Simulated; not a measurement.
# CdTe: what symmetry allows forces and stress to be

```yaml
crystal:
  lattice:
    - [0.00000, 3.20500, 3.20500]
    - [3.20500, 0.00000, 3.20500]
    - [3.20500, 3.20500, 0.00000]
  atoms:
    - { symbol: Cd, position: [0.98596, 0.01404, 0.01404] }
    - { symbol: Te, position: [0.75000, 0.75000, 0.75000] }
```

Method: DFT PBEsol, scalar-relativistic, plane waves, PAW.

Cutoff 420 eV; k points 8×8×8 on the computed 2-atom cell (Γ-centred); Gaussian smearing, width 0.02 eV; no spin polarisation.

This distorted cell has space group Imm2, with 4 operations.

Task: Without a calculation: in which directions can each atom feel a force?

Result: A force must be left unchanged by every operation that keeps its atom in place, so it lies in the space that those operations leave fixed. Atoms that the group maps onto each other feel forces of one size.
```csv
atom,site symmetry,operations at the site,equivalent to atom,allowed force (Cartesian)
Cd1,mm2,4,1,"along (1.00, 0.00, 0.00)"
Te2,mm2,4,2,"along (1.00, 0.00, 0.00)"
```

That leaves 2 independent force components of 6, tied by 1 condition that the forces sum to zero, so 1 remains. A relaxation in this cell that keeps the symmetry moves the atoms in these directions alone.

Task: And the stress tensor?

Result: It must be invariant under the point group, which leaves 3 independent components: xz, xy vanish; yy = zz.

Task: Do the computed values obey this?

Result: Yes. Forces (eV/Å):
```
Cd1 -0.447  0.000  0.000
Te2  0.447  0.000  0.000
```

Stress (GPa, compression positive, xx yy zz yz xz xy): 1.69 1.86 1.86 -1.54 0.00 0.00. The program imposes the same operations on density, forces and stress, so this confirms the analysis and is no independent test of the calculation.

Timing: the PBEsol single point behind this (2 atoms in its input) took 24 s of wall time on one thread (processor not recorded). The command was `dft run input.yaml --threads 1 --pin off --max-ram 1331MiB --backend cpu --events-out ev --progress --plain --runs-dir out`. The program was a development build.
